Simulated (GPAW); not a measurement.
Runs of GPAW 26.7.0 on Sc. It takes space group P6_3/mmc (No. 194, hexagonal). Conventional cell: a = 3.309 Å, b = 3.309 Å, c = 5.273 Å, α = 90.00°, β = 90.00°, γ = 120.00°. Sc (site symmetry -6m2) has 12 Sc at 3.26 to 3.31 Å as nearest neighbours. 

```csv
task,level,potentials or basis,U,cell,k mesh,smearing,optimizer,fmax,max steps,band path,band points,gap on the mesh (eV),pressure (GPa),relaxed volume (Å³/atom)
relaxation of cell and atoms,r2SCAN,"GPAW PAW data sets (gpaw-data 1.2.1), pw",-,relaxed,7 × 7 × 4,fermi-dirac 0.05 eV,BFGS,0.02 eV/Å,40,-,-,none,0.0,24.89
band structure,WC,"PAW data sets generated in the run's folder for this functional, pw",-,as given,7 × 7 × 4,fermi-dirac 0.05 eV,-,-,-,"GMKGALHA,LM,KH",60,-,-3.0,-
band structure,PBEsol+U,"PAW data sets generated in the run's folder for this functional, pw",Sc d U = 4.3 eV,as given,9 × 9 × 5,fermi-dirac 0.05 eV,-,-,-,"GMKGALHA,LM,KH",100,-,(c),-
single point,RPBE,"the program's PAW data sets (release 1.2.1) made for this functional, pw",-,as given,9 × 9 × 5,gaussian 0.05 eV,-,-,-,-,-,none,1.2,-
single point,PBE,"GPAW PAW data sets (gpaw-data 1.2.1), pw",-,as given,9 × 9 × 5,gaussian 0.1 eV,-,-,-,-,-,none,(b),-
band structure,SCAN,"GPAW PAW data sets (gpaw-data 1.2.1), pw",-,as given,7 × 7 × 4,fermi-dirac 0.05 eV,-,-,-,"GMKGALHA,LM,KH",100,-,-0.4,-
relaxation of cell and atoms,PBE+D3(BJ),"GPAW PAW data sets (gpaw-data 1.2.1), pw",-,relaxed,7 × 7 × 4,fermi-dirac 0.05 eV,BFGS,0.01 eV/Å,100,-,-,none,0.0,23.39
relaxation of cell and atoms,PBEsol+D3(BJ),"PAW data sets generated in the run's folder for this functional, pw",-,relaxed,7 × 7 × 4,fermi-dirac 0.05 eV,BFGS,0.02 eV/Å,40,-,-,none,0.0,(a)
single point,PBEsol,"PAW data sets generated in the run's folder for this functional, pw",-,as given,9 × 9 × 5,gaussian 0.02 eV,-,-,-,-,-,none,-2.8,-
```

Alike in all rows: no spin polarisation; cutoff (eV) 600.

Problem. Fill in the values left out.

Solution. (a) 22.46; (b) -0.8; (c) 3.9.

Caveats: the real-space grid changes only in steps as the cell moves (some runs); the PAW data sets were made with another functional, which shifts forces and pressure a little (some runs); pairwise dispersion overbinds metals, which lowers pressure and volume (some runs); U without spin polarisation on a metal has little footing (some runs); the U is typed as a test and isn't derived for this compound (some runs); the volume moved by -10 % from the deposited cell, more than functionals usually miss (some runs).

A gap of «none» marks a metal or a gap under the smearing width.

Cost: 9 timed runs behind this (inputs of 2 atoms) took 45 s to 6 min of wall time each (median 95 s), on one thread of Arm Neoverse N1 or Arm Neoverse V1. Of these: PBE single point, 45 s; PBEsol single point, 47 s; WC band structure, 50 s; PBE+D3(BJ) cell relaxation, 99 s; PBEsol+U band structure, 2.2 min; r2SCAN cell relaxation, 6 min. Each time covers all that its run computed. The hosts were shared with other jobs, which can slow a run.
